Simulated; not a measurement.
# Varying the input for H₂S

All trials start from this input:

```yaml
crystal:
  lattice:
    - [0.0, 2.295309, 2.295309]
    - [2.295309, 0.0, 2.295309]
    - [2.295309, 2.295309, 0.0]
  atoms:
    - { symbol: H, position: [0.75, 0.75, 0.75] }
    - { symbol: H, position: [0.25, 0.25, 0.25] }
    - { symbol: S, position: [0.0, 0.0, 0.0] }
basis:
  ecutwfc: 420
kpoints:
  mp_grid: { grid: [6, 6, 6] }
hamiltonian:
  xc: pbe
scf:
  occupations: { method: gaussian, width: 0.1 }
output:
  forces: true
  stress: true
  eigenvalues: true
```

Command:

```bash
dft run input.yaml --threads 1 --pin off --max-ram 1331MiB --backend cpu --events-out ev --progress --plain --runs-dir out
```

The run converges in 6 SCF iterations on 16 irreducible k-points: pressure 1.44 GPa, no gap.

Settings here are deliberately varied, not converged. Each trial's input is given as a difference from the reference's; energies are extrapolated to zero smearing where there is one, and pressure is positive in compression. Charged cells sit in a uniform background, and their pressures hang on that convention.

**Question.** Trial 1:

```diff
 basis:
-  ecutwfc: 420
+  ecutwfc: 170
 kpoints:
-  mp_grid: { grid: [6, 6, 6] }
+  mp_grid: { grid: [2, 2, 2] }
+  band_path: { path: [[0, 0, 0], [0.5, 0, 0], [0.5, 0.5, 0.5]], npoints: 4 }
 hamiltonian:
-  xc: pbe
+  xc: blyp
 scf:
-  occupations: { method: gaussian, width: 0.1 }
+  occupations: { method: tetrahedron }
```

How does this run end?

**Answer.** The run converges in 7 SCF iterations on 3 irreducible k-points: pressure 14.71 GPa (unreliable at so low a cutoff), no gap. It warns that the printed bands weren't solved further after the SCF; that the cutoff lies under the recommended one, 420 eV for these potentials; that forces and stress under tetrahedra may miss the energy's slope.

**Question.** Trial 2:

```diff
 kpoints:
-  mp_grid: { grid: [6, 6, 6] }
+  mp_grid: { grid: [7, 2, 1] }
```

How does this run end?

**Answer.** The run converges in 7 SCF iterations on 8 irreducible k-points: energy 1.49 eV per atom above the reference, pressure 31.02 GPa, largest force 1.463 eV/Å, no gap. It warns that the mesh lowers the symmetry.

**Question.** Trial 3:

```diff
 basis:
-  ecutwfc: 420
+  ecutwfc: 500
 hamiltonian:
-  xc: pbe
+  xc: r2scan
 scf:
-  occupations: { method: gaussian, width: 0.1 }
+  occupations: { method: tetrahedron_uncorrected }
```

What happens?

**Answer.** The run converges in 6 SCF iterations on 16 irreducible k-points: pressure 1.61 GPa, no gap. It warns that the printed bands weren't solved further after the SCF.

**Question.** Trial 4:

```diff
 kpoints:
-  mp_grid: { grid: [6, 6, 6] }
+  mp_grid: { grid: [4, 3, 2], shift: [0.5, 0.5, 0] }
 hamiltonian:
-  xc: pbe
+  xc: lda
 scf:
-  occupations: { method: gaussian, width: 0.1 }
+  occupations: { method: tetrahedron }
```

What happens?

**Answer.** The run converges in 7 SCF iterations on 12 irreducible k-points: pressure 0.56 GPa, largest force 0.480 eV/Å, no gap. It warns that the printed bands weren't solved further after the SCF; that the mesh lowers the symmetry; that forces and stress under tetrahedra may miss the energy's slope.

**Question.** Trial 5:

```diff
 basis:
-  ecutwfc: 420
+  ecutwfc: 500
 kpoints:
-  mp_grid: { grid: [6, 6, 6] }
+  mp_grid: { grid: [4, 1, 3], shift: [0.5, 0.5, 0.5] }
 hamiltonian:
-  xc: pbe
+  xc: r2scan
 scf:
-  occupations: { method: gaussian, width: 0.1 }
+  occupations: { method: fermi_dirac, width: 0.042 }
```

What happens?

**Answer.** The run converges in 6 SCF iterations on 6 irreducible k-points: pressure -18.55 GPa, largest force 0.659 eV/Å, gap on the sampled k-points 0.62 eV (the reference is a metal, so it comes from the sampling or the changed settings). It warns that the mesh lowers the symmetry.

**Question.** Trial 6:

```diff
 kpoints:
-  mp_grid: { grid: [6, 6, 6] }
+  mp_grid: { grid: [4, 4, 4] }
 scf:
-  occupations: { method: gaussian, width: 0.1 }
+  occupations: { method: cold, width: 0.012 }
+  n_extra_bands: 0
+  eigensolver: { kind: davidson }
+  max_iter: 93
 output:
-  forces: true
+  forces: false
+magnetization:
+  noncollinear: true
+  spin_orbit: true
```

What does the program give?

**Answer.** The program refuses the input:

```text
Error: inconsistent input (scf.n_extra_bands, scf.occupations.method): n_bands = 8 leaves no empty band above the 8 bands that the deck's 8 electrons occupy (under non-collinear spin a band holds one electron), and the occupations search for the Fermi level (a smearing at a finite width, or tetrahedra): a level found among occupied bands alone can fill a metal as an insulator …
```

Next try, with these keys changed back:

```diff
 scf:
-  n_extra_bands: 0
```

The run converges in 6 SCF iterations on 8 irreducible k-points: pressure 1.90 GPa, no gap.

**Question.** Trial 7:

```diff
 crystal:
   atoms:
-    - { symbol: H, position: [0.75, 0.75, 0.75] }
+    - { symbol: Xx, position: [0.75, 0.75, 0.75] }
 basis:
-  ecutwfc: 420
+  ecutrho_ratio: 3
 hamiltonian:
+  pseudopotentials: { kind: paw, source: dft }
 scf:
+  mixing: { q_tf: 1.3 }
+  initial_density: { chi_scale: 0, normalization: atom }
+  max_iter: 63
```

What happens?

**Answer.** The program refuses the input:

```text
Error: YAML parse error: error: line 7 column 17: `Xx` is not an element symbol (H … Og, case-exact)
```

Next try, with these keys changed back:

```diff
 crystal:
   atoms:
-    - { symbol: Xx, position: [0.75, 0.75, 0.75] }
+    - { symbol: H, position: [0.75, 0.75, 0.75] }
```

The run converges in 6 SCF iterations on 16 irreducible k-points: at 800 eV, the cutoff that these potentials take when none is typed, pressure 1.46 GPa, no gap. It warns that the density cutoff lies under the recommended one.

**Question.** Trial 8 (origin moved):

```diff
 crystal:
   atoms:
-    - { symbol: H, position: [0.75, 0.75, 0.75] }
-    - { symbol: H, position: [0.25, 0.25, 0.25] }
-    - { symbol: S, position: [0.0, 0.0, 0.0] }
+    - { symbol: H, position: [1.478, 0.976, 1.084] }
+    - { symbol: H, position: [0.978, 0.476, 0.584] }
+    - { symbol: S, position: [0.728, 0.226, 0.334] }
 basis:
+  ecutrho_ratio: 6
 kpoints:
-  mp_grid: { grid: [6, 6, 6] }
+  mp_grid: { grid: [4, 4, 4], shift: [0.25, 0.25, 0.25] }
 hamiltonian:
+  dispersion: d3bjatm
 scf:
-  occupations: { method: gaussian, width: 0.1 }
+  occupations: { method: fermi_dirac, width: 0.002 }
+  convergence: { dr2_threshold: "1e-10 eV" }
```

What happens?

**Answer.** The run converges in 8 SCF iterations on 20 irreducible k-points: pressure 0.41 GPa, largest force 0.244 eV/Å, no gap. It warns that the mesh lowers the symmetry.

**Question.** Trial 9 (atoms moved):

```diff
 crystal:
   atoms:
-    - { symbol: H, position: [0.75, 0.75, 0.75] }
-    - { symbol: H, position: [0.25, 0.25, 0.25] }
-    - { symbol: S, position: [0.0, 0.0, 0.0] }
+    - { symbol: H, position: [0.8934525785, 0.7017621753, 0.8387254756] }
+    - { symbol: H, position: [0.2262449674, 0.2025156643, 0.2556344157] }
+    - { symbol: S, position: [-0.0671933318, -0.0576959657, 0.0109194525] }
+total_charge: -2
```

What does the program give?

**Answer.** The run converges in 7 SCF iterations on 112 irreducible k-points: pressure 29.73 GPa (with the neutralising background of the charged cell), largest force 5.763 eV/Å, no gap.

**Question.** Trial 10:

```diff
+total_charge: 0.5
 kpoints:
+  gamma: true
 hamiltonian:
-  xc: pbe
+  xc: lda
 scf:
+  max_iter: 66
```

How does this run end?

**Answer.** The program refuses the input:

```text
Error: YAML parse error: error: line 15 column 3: unknown field `gamma`, expected one of mp_grid, list, band_path, initial_grid, further_shifts
```

Next try, without the unknown key:

```diff
 kpoints:
-  gamma: true
```

The run converges in 6 SCF iterations on 16 irreducible k-points: pressure -6.68 GPa (with the neutralising background of the charged cell), no gap.

Wall-clock times with 3 atoms in the input, where recorded: BLYP single point, 0.86 s; LDA single point (2 runs), 1.1 to 1.4 s each; PBE single point (4 runs), 1.6 to 5.9 s each; PBE single point with spin-orbit coupling, 3 s; PBE+D3(BJ)+ATM single point, 3 s; r2SCAN single point (2 runs), 2.8 to 3.2 s each. They ran on one thread (processor not recorded). The times give a sense of scale, and aren't a controlled comparison. The program was a development build.
